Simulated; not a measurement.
# Two runs on TiPd

The cell is COD entry 1523469, as deposited and not checked against the literature; nothing was relaxed. The listed cell was then made from it by scaling, straining or moving an atom.

First run: DFT, PBE, PAW with the program's default frozen-core files, scalar-relativistic.

Command: `dft run input.yaml --threads 1 --pin off --max-ram 2048MiB --backend cpu --events-out ev --progress --plain --runs-dir out` The run took 13 s on 1 thread of Arm Neoverse V2, with other jobs on the host, peak memory 0.46 GiB.

```yaml
crystal:
  lattice:
    - [3.18, 0.0636, 0.0]
    - [0.0636, 3.18, 0.0]
    - [0.0, 0.0, 3.18]
  atoms:
    - { symbol: Ti, position: [0.5, 0.5, 0.5] }
    - { symbol: Pd, position: [0.0, 0.0, 0.0] }
kpoints:
  mp_grid: { grid: [13, 13, 13] }
scf:
  occupations: { method: fermi_dirac, width: 0.08 }
hamiltonian:
  xc: pbe
  pseudopotentials: { kind: paw }
output:
  forces: true
  stress: true
  eigenvalues: true
  efg: { contact_densities: true }
  write_density: true
  write_potential: true
  elf: true
  volumetric_format: npy
```

Result: converged; pressure -0.26 GPa; no gap on the k mesh; 6 SCF iterations.

Spin polarisation is left out, and whether a magnetic state lies lower isn't shown here.

The input is then changed:

```diff
@@ -10,5 +10,5 @@
   mp_grid: { grid: [13, 13, 13] }
 scf:
-  occupations: { method: fermi_dirac, width: 0.08 }
+  occupations: { method: cold, width: 0.005 }
 hamiltonian:
   xc: pbe
@@ -19,7 +19,3 @@
   eigenvalues: true
   efg: { contact_densities: true }
-  write_density: true
-  write_potential: true
-  elf: true
-  volumetric_format: npy
```

What does the second run give?

It converged; energy at zero smearing -0.9 meV/atom from the first run; pressure -0.38 GPa; no gap on the k mesh; 5 SCF iterations.

The results part of its log:

```
SCF 1 converged in 5 iterations: F = -9473.444534 eV  dr2 = 1.40e-8
  greatest PAW one-centre occupation: 0.999 electrons in one spin orbital (limit 2), on the Pd atom at site 1 (counted from 0), in its partial waves of l = 0
SCF converged after 5 iterations
Stability not checked: this state was not tested for a lower state beside it, because cold or Methfessel-Paxton smearing, or corrected tetrahedra, fill the levels in a way that the test cannot read (fill_not_monotonic; see scf.lower_state_search)
Free energy (F): -9473.444534 eV
Harris-Foulkes:  -9473.444534 eV  (|F-HF|=5.66e-9)
Internal energy: -9473.444521 eV  (E = F + TS)
E sigma→0 (E₀):  -9473.444530 eV
Entropy (-TS):   -0.000013 eV (-0.007 meV/atom)
Fermi energy:    16.958298 eV
--- Per-component energies (eV) ---
  E_band       = -329.610988
  E_kinetic    = 785.318202
  E_local      = -2750.132785  (includes V_loc(G=0)·N_el)
  E_nonlocal   = 222.588962
  E_hartree    = 1123.056025
  E_xc         = -266.961591
  E_vxc        = -334.640152  (∫ρ·V_xc dr)
  E_paw        = -4796.612436  (= ΣΔE_a)
  E_vpaw       = -498.855383  (= ΣTr[D̂ρ^β])
  E_aug_tail   = 0.000324  (compensation charges beyond the density's cutoff)
  E_ewald      = -3790.701223
  E_smearing   = -0.000013  (= −TS)
  E_closure    = -0.000000  (closes the sum)
  Σ components = -9473.444534   (vs F -9473.444534, Δ=0.00e0)
--- Forces (eV/Å), atoms counted from 1 ---
  atom   1  Ti    -0.00000000    -0.00000000     0.00000000
  atom   2  Pd     0.00000000     0.00000000    -0.00000000
  max |Σ_I F_I| component: 2.29e-29 eV/Å
--- Stress (GPa, compression-positive) ---
       -0.204726      -1.892467       0.000000
       -1.892467      -0.204726      -0.000000
        0.000000      -0.000000      -0.739308
  P = ⅓ Tr σ = -0.3829 GPa (-3.829 kbar)
--- PAW observables at the nuclei: V_zz in 10²¹ V/m², potentials from the cell's mean, atoms counted from 1 ---
  atom   1  Ti V_zz =    +0.098553   η = 0.9875   by run symmetry: allowed
            electrostatic potential = -2534.522391 V   contact ρ = 56788.724856 e/Å³
  atom   2  Pd V_zz =    -1.827448   η = 0.7243   by run symmetry: allowed
            electrostatic potential = -7251.209229 V   contact ρ = 865691.695484 e/Å³
--- Band table (eV; the first three rows and the last of 343) ---
  k-point 0: bands = ["-68.1385", "-40.5829", "-33.8604", "-33.8372", "-33.8088", "-16.7545", "-16.7403", "-16.7318", "9.6708", "11.8626", "11.8771", "13.8107", "13.9442", "14.0878", "17.3981", "17.4076", "18.9510", "19.0391", "19.1549"]
  k-point 1: bands = ["-68.1383", "-40.5823", "-33.8602", "-33.8394", "-33.8086", "-16.7542", "-16.7496", "-16.7312", "9.7779", "11.9166", "11.9244", "13.7980", "13.9645", "14.0638", "17.3349", "17.4297", "18.8224", "18.9985", "19.0071"]
  k-point 2: bands = ["-68.1380", "-40.5805", "-33.8595", "-33.8456", "-33.8080", "-16.7753", "-16.7533", "-16.7298", "10.0907", "12.0309", "12.1007", "13.7638", "13.9983", "14.0220", "17.1553", "17.4799", "18.5041", "18.6154", "18.9171"]
  k-point 342: bands = ["-68.1317", "-40.5434", "-33.8925", "-33.8715", "-33.8451", "-16.8737", "-16.8645", "-16.8603", "12.5948", "12.5966", "12.6409", "14.7707", "14.8293", "15.2895", "15.5284", "15.5739", "19.1962", "19.1989", "23.6710"]
```
